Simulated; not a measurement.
# Calculated gradients around a point defect for ZnO with Na replacing Zn

Defect: Na replacing Zn, cell charge -1, 48 atoms; a supercell of ZnO (wurtzite type, P6_3mc) built from an entry of the Crystallography Open Database (COD), with the ions relaxed around the defect (PBE).

```xyz
48
Lattice="6.4986 0.0000 0.0000 -4.8740 8.4419 0.0000 0.0000 0.0000 10.4114" Properties=species:S:1:pos:R:3 pbc="T T T"
Na   -0.0107    1.9150    2.6329
Zn   -0.0023    1.8728    7.7656
Zn   -1.6177    4.6789    2.5947
Zn   -1.6359    4.6908    7.8069
Zn   -3.2398    7.5402    2.5893
Zn   -3.2466    7.4961    7.8049
Zn    3.2502    1.8393    2.5733
Zn    3.2520    1.8808    7.8035
Zn    1.6262    4.7055    2.5887
Zn    1.6392    4.6962    7.8070
Zn   -0.0170    7.4976    2.5730
Zn   -0.0025    7.4871    7.8064
Zn    1.6243    0.9414   -0.0038
Zn    1.6271    0.9383    5.2103
Zn    0.0012    3.7543   -0.0155
Zn    0.0052    3.7577    5.2219
Zn   -1.6286    6.5658    0.0205
Zn   -1.6257    6.5610    5.1855
Zn    4.8723    0.9339   -0.0007
Zn    4.8727    0.9279    5.2050
Zn    3.2518    3.7462    0.0177
Zn    3.2491    3.7383    5.1768
Zn    1.6273    6.5653    0.0162
Zn    1.6261    6.5712    5.1838
O     1.7138    0.8836    1.9156
O     1.6404    0.9249    7.2089
O     0.0091    3.9376    1.9035
O     0.0032    3.7769    7.2192
O    -1.6498    6.5444    1.9882
O    -1.6269    6.5593    7.1692
O     4.7739    0.8545    1.9186
O     4.8585    0.9165    7.2058
O     3.2484    3.7454    1.9976
O     3.2493    3.7515    7.1622
O     1.6409    6.5889    1.9899
O     1.6271    6.5665    7.1688
O    -0.0012    1.8796    4.8078
O    -0.0041    1.8784    9.7575
O    -1.6232    4.6842    4.5895
O    -1.6418    4.6963    9.7739
O    -3.2455    7.5035    4.5879
O    -3.2504    7.4909    9.7722
O     3.2513    1.8656    4.5804
O     3.2510    1.8928    9.7649
O     1.6281    4.6932    4.5851
O     1.6453    4.6973    9.7757
O    -0.0034    7.4936    4.5765
O    -0.0002    7.4797    9.7756
```

Sites (sets of like atoms) are named by element and the number of their first atom in this list.

The defect sits at fractional position (0.1685, 0.2268, 0.2529).

All values are calculated (DFT, PBE, plane waves and PAW, scalar-relativistic, 420 eV cutoff, Γ-centred 3×2×2 k-points, Fermi–Dirac smearing 0.01 eV, cell charge -1), not measured.

Conventions: |V_zz| ≥ |V_yy| ≥ |V_xx|, η = (V_xx − V_yy)/V_zz, C_Q = eQV_zz/h.

Moments used: Q(23Na) = 104.0 mb; Q(17O) = -25.58 mb; Q(67Zn) = 122.0 mb.

The last gradient column comes from a run on the pure host: its own cell of 4 atoms at the same lattice, PBE, 12×12×7 k-points, ions relaxed with PBE. Small differences can come from the two k-meshes. Its pressure is 5 GPa.

(1) List the sites by distance from the defect with their parameters.

## Answers

(1) The run is not spin-polarised.

```tsv
site	atoms alike	distance (Å)	to the next image (Å)	V_zz (10²¹ V/m²)	η	C_Q (MHz)	V_zz (η) in the pure host
Na	1	0.00	6.50	-0.19	0.99	-0.485	Zn 0.52 (0.00)
O25	1	2.13	4.94	-6.85	0.11	4.24	-0.27 (0.00)
O31	1	2.14	4.95	-6.91	0.06	4.28	-0.27 (0.00)
O27	1	2.15	6.66	-7.03	0.01	4.35	-0.27 (0.00)
O37	1	2.18	6.84	-6.94	0.03	4.29	-0.27 (0.00)
Zn16	1	3.18	7.22	-2.61	0.40	-7.69	0.52 (0.00)
Zn20	1	3.19	5.61	-2.70	0.52	-7.96	0.52 (0.00)
Zn3	1	3.20	5.62	-2.68	0.73	-7.90	0.52 (0.00)
Zn14	1	3.21	5.59	-2.72	0.48	-8.03	0.52 (0.00)
Zn15	1	3.22	7.24	-2.51	0.04	-7.41	0.52 (0.00)
Zn9	1	3.24	5.61	-2.73	0.69	-8.05	0.52 (0.00)
Zn7	1	3.24	3.26	3.64	0.08	10.7	0.52 (0.00)
Zn6	1	6.13	6.19	-0.39	0.80	-1.14	0.52 (0.00)
O30	1	6.69	6.75	0.27	0.94	-0.168	-0.27 (0.00)
```

The nearest sites are listed, then the nearest (where missing) and the farthest of each element: 14 of 48 sites, with |V_zz| up to 3.13 on the others.

Against the pure host, among the host's own atoms, the gradient tensor moves most on O27 at 2.15 Å, by 7.13 along its most changed direction (V_zz from -0.27 to -7.03, now along another axis); on O30, the farthest listed (6.69 Å), it moves by 0.15. On O25, O31, O27, Zn16, Zn20, Zn3, Zn14, Zn9, Zn6 and O30 the largest value lies along another axis than in the host, so the two V_zz can't be compared directly.

The impurity has 4 O at 2.13–2.18 Å; also 1 O at 3.29 Å.

The defect repeats with the cell of 48 atoms, so it feels its images. Zn7, Zn6 and O30 lie about as near to a second image as to the first, so V_zz and η there (zeros too) aren't those beside a lone defect. The shape of the repeated cell lowers the symmetry of the defect's site from 3m to 1, so η and the spread among like neighbours partly reflect the cell. A uniform background compensates the cell's charge. With a gap of 0.8 eV on this mesh, small gradients can still move by 0.1 × 10²¹ V/m² or more as the k-mesh gets denser. The cell keeps the host's lattice, and with the defect in it the PBE pressure is 6 GPa (in a charged cell this depends on the convention for the mean potential). Where η is near 1 the sign of V_zz means little.

Timing: of two timed runs behind this (inputs of 4 to 48 atoms), the shorter took 39 s of wall time and the longer 3 min, on 1 to 4 threads of Arm Neoverse N1 or Intel Xeon 6975P-C (Granite Rapids). Launch command of the longer: `dft run input.yaml --threads 4 --pin off --max-ram 8192MiB --backend cpu --events-out ev --progress --plain --runs-dir out`. The machines were shared, and the program was a development build.
